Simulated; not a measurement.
**MnAu: the effect of functional**

MnAu:

```
CELL_PARAMETERS angstrom
3.14563 0.00000 0.00000
0.00000 3.14563 0.00000
0.00000 0.00000 3.26513
ATOMIC_POSITIONS crystal
Au 0.00000 0.00000 0.00000
Mn 0.50000 0.50000 0.50000
```

The cell comes from a database or a generator and needn't be the stable form of this composition.

The cell isn't the ideal one: volume scaled by 0.96.

Alike in all runs:

```yaml
Program: an electronic-structure code
Task: single point
Potentials_or_basis: all-electron LAPW, scalar-relativistic
Cutoff: 256 eV (chosen from the basis error)
Basis_error_allowed: 0.001 eV/atom
k_mesh: 8 × 8 × 8
Occupations: fermi-dirac, width 0.05 eV
Spin: collinear spin, ferromagnetic start
Starting_moments: "[0.0, 4.0] μB"
```

```tsv
functional	pressure (GPa)	moment (μB)
LDA	?	?
PBEsol	-3.9	4.01
r2SCAN	3.6	4.30
```

What does the run with functional LDA give?

Pressure -9.7 GPa; moment 3.92 μB.

Wall times with 2 atoms in the input: LDA single point, 40 s; PBEsol single point, 42 s; r2SCAN single point, 66 s. They ran on 2 threads of Arm Neoverse V1. The times give a sense of scale, and aren't a controlled comparison. The hosts were shared, and the program was a development build.
